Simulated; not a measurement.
Relaxing SnAu

Computed with an electronic-structure code, DFT r2SCAN, scalar-relativistic, plane waves, PAW. Run with 500 eV cutoff, 12×12×12 k-mesh, Gaussian smearing of 0.10 eV, no spin polarisation.

What was changed in MgAu: Mg → Sn on all its sites, cell and atoms relaxed.

Spin–orbit coupling is left out, which can shift energies with elements as heavy as these.

Command:

```bash
dft run input.yaml --threads 1 --pin off --max-ram 2560MiB --backend cpu --events-out ev --progress --plain --runs-dir out
```

Input:

```yaml
crystal:
  lattice:
    - [3.530409754, 0.0, 0.0]
    - [0.0, 3.530409754, 0.0]
    - [0.0, 0.0, 3.530409754]
  atoms:
    - { symbol: Sn, position: [0.5, 0.5, 0.5] }
    - { symbol: Au, position: [0.0, 0.0, 0.0] }
basis:
  ecutwfc: 500
kpoints:
  mp_grid: { grid: [12, 12, 12] }
hamiltonian:
  xc: r2scan
scf:
  occupations: { method: gaussian, width: 0.1 }
output:
  forces: true
  stress: true
  eigenvalues: true
relax:
  adjacent_minimum: "off"
  f_tol: 0.01
  max_steps: 60
  cell: { stress_tol: 0.1 }
```

F is the free energy. Steps run on the plane waves of an earlier cell, but the last one, and at times one on the way, on a freshly chosen basis, so a repeated geometry can differ a little in energy.

Steps:

```tsv
step	F − F(1) (eV)	largest force component (eV/Å)	V (Å³/atom)	P (GPa)
1	0.0000	0.000	22.001	-0.66
2	-0.0003	0.000	21.678	0.60
3	-0.0008	0.000	21.830	-0.01
4	-0.0007	0.000	21.830	-0.01
```

Relaxed structure:

```cif
data_structure
_symmetry_space_group_name_H-M 'P 1'
_symmetry_Int_Tables_number 1
_cell_length_a 3.5212
_cell_length_b 3.5212
_cell_length_c 3.5212
_cell_angle_alpha 90.000
_cell_angle_beta 90.000
_cell_angle_gamma 90.000
_cell_volume 43.66
loop_
_atom_site_label
_atom_site_type_symbol
_atom_site_fract_x
_atom_site_fract_y
_atom_site_fract_z
_atom_site_occupancy
Sn1 Sn 0.50000 0.50000 0.50000 1
Au1 Au 0.00000 0.00000 0.00000 1
```

Symmetry: Pm-3m, No. 221, cubic system. The conventional cell has a = 3.521 Å, b = 3.521 Å, c = 3.521 Å, α = 90.00°, β = 90.00°, γ = 90.00°. Around Sn (site symmetry m-3m) lie 8 Au at 3.05 Å. Au (site symmetry m-3m) is surrounded by 8 Sn at 3.05 Å.

The run converged. It took 35 s on 1 thread of Arm Neoverse V2, on a shared host, peak memory 0.47 GiB.